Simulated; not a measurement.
# What a change of settings does to a run on Li

Structure: COD 9011628, as refined from experiment and not relaxed. The listed cell was then made from it by scaling, straining or moving an atom.

First run: DFT, r2SCAN, PAW with the program's default frozen-core files, scalar-relativistic.

Command: `dft run input.yaml --threads 1 --pin off --max-ram 2048MiB --backend cpu --events-out ev --progress --plain --runs-dir out` The run took 2.1 s on 1 thread of Intel(R) Xeon(R) Platinum 8488C (Sapphire Rapids), on a shared host, peak memory 0.32 GiB.

```yaml
crystal:
  lattice:
    - [-1.726348452, 1.726348452, 1.726348452]
    - [1.726348452, -1.726348452, 1.726348452]
    - [1.726348452, 1.726348452, -1.726348452]
  atoms:
    - { symbol: Li, position: [0.0, 0.0, 0.0] }
kpoints:
  mp_grid: { grid: [13, 13, 13] }
scf:
  occupations: { method: fermi_dirac, width: 0.05 }
hamiltonian:
  xc: r2scan
  pseudopotentials: { kind: paw }
output:
  forces: true
  stress: true
  eigenvalues: true
  efg: { contact_densities: true }
```

Result: converged; pressure 0.26 GPa; 6 SCF iterations.

The input is then changed:

```diff
@@ -6,8 +6,9 @@
   atoms:
     - { symbol: Li, position: [0.0, 0.0, 0.0] }
+  symmetry: { detect: false }
 kpoints:
-  mp_grid: { grid: [13, 13, 13] }
+  mp_grid: { grid: [10, 10, 10] }
 scf:
-  occupations: { method: fermi_dirac, width: 0.05 }
+  occupations: { method: tetrahedron_uncorrected }
 hamiltonian:
   xc: r2scan
```

Question: What does the second run give?

Answer: It converged; pressure 0.43 GPa; 6 SCF iterations.
